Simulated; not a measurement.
# AlFe₃ (Fm-3m): energy against the cell's spin moment

The geometry is a structure from the Materials Project, held fixed and not relaxed.

Settings: PBE, 9×9×9 k mesh, Fermi–Dirac smearing of 0.05 eV. PAW means the program on its default frozen-core files; LAPW is all-electron LAPW. Site moments are integrated in spheres about the atoms, whose radii differ between the methods.

Input of the first run:

```yaml
crystal:
  lattice:
    - [0.0, 2.8871421494, 2.8871421494]
    - [2.8871421494, 0.0, 2.8871421494]
    - [2.8871421494, 2.8871421494, 0.0]
  atoms:
    - { symbol: Al, position: [0.0, 0.0, 0.0] }
    - { symbol: Fe, position: [0.5, 0.5, 0.5], spin: 3.0 }
    - { symbol: Fe, position: [0.25, 0.25, 0.25], spin: 3.0 }
    - { symbol: Fe, position: [0.75, 0.75, 0.75], spin: 3.0 }
magnetization:
  spin_polarized: true
kpoints:
  mp_grid: { grid: [9, 9, 9] }
scf:
  occupations: { method: fermi_dirac, width: 0.05 }
  lower_state_search: "off"
hamiltonian:
  xc: pbe
  pseudopotentials: { kind: paw }
output:
  forces: true
  stress: true
  eigenvalues: true
  populations: true
  dos: { projected: true, de: 0.1, e_range: [-8, 5] }
  write_density: true
  write_potential: true
  elf: true
  volumetric_format: npy
```

Command: `dft run input.yaml --threads 2 --pin off --max-ram 6144MiB --backend cpu --events-out ev --progress --plain --runs-dir out`

The input for «total moment held at 4.07 μB» by PAW differs from it in these lines, output keys apart:

```diff
-    - { symbol: Fe, position: [0.5, 0.5, 0.5], spin: 3.0 }
-    - { symbol: Fe, position: [0.25, 0.25, 0.25], spin: 3.0 }
-    - { symbol: Fe, position: [0.75, 0.75, 0.75], spin: 3.0 }
+    - { symbol: Fe, position: [0.5, 0.5, 0.5], spin: 1.535 }
+    - { symbol: Fe, position: [0.25, 0.25, 0.25], spin: 1.267 }
+    - { symbol: Fe, position: [0.75, 0.75, 0.75], spin: 1.268 }
+  initial_magnetization: 4.07
+  spin_locking: { lock_magnetization: hard }
```

The input for «total moment held at 9.1 μB» by LAPW differs from it in these lines, output keys apart:

```diff
-    - { symbol: Fe, position: [0.5, 0.5, 0.5], spin: 3.0 }
-    - { symbol: Fe, position: [0.25, 0.25, 0.25], spin: 3.0 }
-    - { symbol: Fe, position: [0.75, 0.75, 0.75], spin: 3.0 }
+    - { symbol: Fe, position: [0.5, 0.5, 0.5], spin: 3.433 }
+    - { symbol: Fe, position: [0.25, 0.25, 0.25], spin: 2.833 }
+    - { symbol: Fe, position: [0.75, 0.75, 0.75], spin: 2.834 }
+  initial_magnetization: 9.1
+  spin_locking: { lock_magnetization: hard }
-  pseudopotentials: { kind: paw }
+  pseudopotentials: { kind: all_electron, lapw: { basis_error: 0.001 } }
```

The total moment M of the cell is held by giving each spin its own Fermi level. Half their difference over μB is the field that would hold M, so μB·B = dF/dM. Energies count from each method's free run. The held moment starts on the atoms that carry the free run's moments.

The free PAW run: Site moments (μB): Al1 -0.09, Fe2 2.42, Fe3 1.97, Fe4 1.97. Cell moment 6.07 μB.

```tsv
M (μB/cell)	ΔF PAW (meV/cell)	ΔF LAPW (meV/cell)	B, PAW (T)	largest site moment, PAW (μB)	pressure, PAW (GPa)
0.00	+1117.6	–	–	0.00	-15.1
4.07	+230.9	+229.5	?	2.31	-9.2
5.46	+45.3	–	-2067	2.30	-5.3
6.68	+37.0	–	+1919	2.47	0.3
7.59	+253.6	+252.1	+5969	2.60	5.6
9.10	+1215.1	+1211.1	?	2.96	16.0
```

Fill in "B, PAW (T)" for the row "9.10".

+16778.

What belongs in the row "4.07", column "B, PAW (T)"?

-1853.

Against an unpolarised PAW run, spin polarisation gains 279.4 meV per atom; the pressure goes from -15.1 to -2.8 GPa, the usual magnetovolume effect: the magnetic state wants the larger volume.

Check μB·B = dF/dM between M = 4.07 and 5.46 μB with the PAW numbers.

ΔF/ΔM = -185.6 meV / 1.39 = -133.5 meV per μB, which is -2307 T with μB = 0.05788 meV/T. The mean of the two holding fields is -1960 T. The slope equals the mean of B over the step, so the two agree where B(M) is nearly straight between its ends; here they part, since B(M) bends or the state changes within the step.

Separate runs put a uniform field on the spins (g = 2):

| field (T) | M PAW (μB/cell) |
| --- | --- |
| 300 | 6.139 |
| 600 | 6.221 |

The rows needn't lie on one branch: at M = 0 the run is unmagnetised, so slopes across such rows needn't follow B.

The runs typed with the search for lower states off end where their start leads. The magnetic state is the one that this cell and start allow. It needn't be the compound's measured order, which may need a larger cell or be absent. Left out because it may lie on a higher state: PAW, total moment held at 2 μB.

Timing: 14 timed runs behind this (inputs of 4 atoms) took 1.6 to 72 s of wall time each (median 6.4 s), on 2 threads of Arm Neoverse V2. The hosts were shared, so the times are rough. The program was a development build.
